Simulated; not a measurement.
Pd₄S (P-42_1c)

Method: DFT PBE, scalar-relativistic, plane waves, PAW.

Cutoff 420 eV; k points 8×8×8 on the computed 10-atom cell (Γ-centred); Gaussian smearing, width 0.10 eV; no spin polarisation.

The structure is relaxed at this level of theory with its symmetry kept, and needn't be the ground state of this composition.

Space group P-42_1c (No. 114), tetragonal, a = 5.183 Å, c = 5.658 Å. Around Pd lie 1 S at 2.36 Å, 1 S at 2.51 Å and 9 Pd at 2.80–2.99 Å; S is surrounded by 4 Pd at 2.36 Å and 4 Pd at 2.51 Å.

* Volume per atom: 15.20 Å³
* Formation energy from the elements' standard states (uncorrected): -0.182 eV/atom
* Kohn–Sham band gap: none (metal)
* Density of states at the Fermi level: 4.4 states/eV per cell
* Orbital (Löwdin) character within 0.5 eV of the Fermi level: Pd 4d 76 %, S 3p 15 %, unprojected 8 %
* Bader charge by site (e): Pd (8 in the cell) 0.08, S (2 in the cell) -0.30

It was relaxed from a Materials Project cell. Löwdin shares on free-atom orbitals overweight diffuse shells.

Wall times with 10 atoms in the input, where recorded: PBE single point, 7.8 min; PBE cell relaxation, 9.5 min. They ran on one thread of Intel Xeon at 2.7 GHz. Each time covers all that its run computed. The hosts were shared with other jobs. The program was a development build.
